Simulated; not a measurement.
Set up this calculation, as the native input.

* Task: single point
* Functional: PBE
* Potentials or basis: built-in PAW
* Cutoff: 420 eV (not typed: the program's choice for these potentials)
* k mesh: 6 × 6 × 6
* Occupations: fermi-dirac, width 0.05 eV
* Spin: no spin polarisation

The system is BaPbO3.

```
Pb Ba O
1.0
     4.36222    0.00000    0.00000
     0.00000    4.36222    0.00000
     0.00000    0.00000    4.36222
Pb Ba O
1 1 3
Direct
  0.00000 0.00000 0.00000
  0.50000 0.50000 0.50000
  0.50000 0.00000 0.00000
  0.00000 0.00000 0.50000
  0.00000 0.50000 0.00000
```

The cell comes from a database or a generator and needn't be the stable form of this composition.

These files were run (other wordings do the same):

input.yaml

```yaml
crystal:
  lattice:
    - [4.362221, 0.0, 0.0]
    - [0.0, 4.362221, 0.0]
    - [0.0, 0.0, 4.362221]
  atoms:
    - { symbol: Pb, position: [0.0, 0.0, 0.0] }
    - { symbol: Ba, position: [0.5, 0.5, 0.5] }
    - { symbol: O, position: [0.5, 0.0, 0.0] }
    - { symbol: O, position: [0.0, 0.0, 0.5] }
    - { symbol: O, position: [0.0, 0.5, 0.0] }
hamiltonian:
  xc: pbe
  pseudopotentials: { kind: paw }
kpoints:
  mp_grid: { grid: [6, 6, 6] }
scf:
  occupations: { method: fermi_dirac, width: 0.05 }
output:
  forces: true
  stress: true
  eigenvalues: true
  write_density: true
  write_potential: true
  elf: true
  volumetric_format: npy
```

Potentials or basis: built-in PAW.

Launch:

```sh
$ dft run input.yaml --threads 2 --pin off --max-ram 5120MiB --backend cpu --events-out ev --progress --plain --runs-dir out
```

Results of the run:

* Pressure: -0.9 GPa
* Band gap on the k mesh: none (metal or under the smearing width)

Caveat: the pressure holds a Pulay correction of +0.5 GPa for the finite cutoff.

It took 2 s on 2 threads of Intel(R) Xeon(R) Processor @ 2.70GHz, with other jobs on the host, peak memory 0.41 GiB.
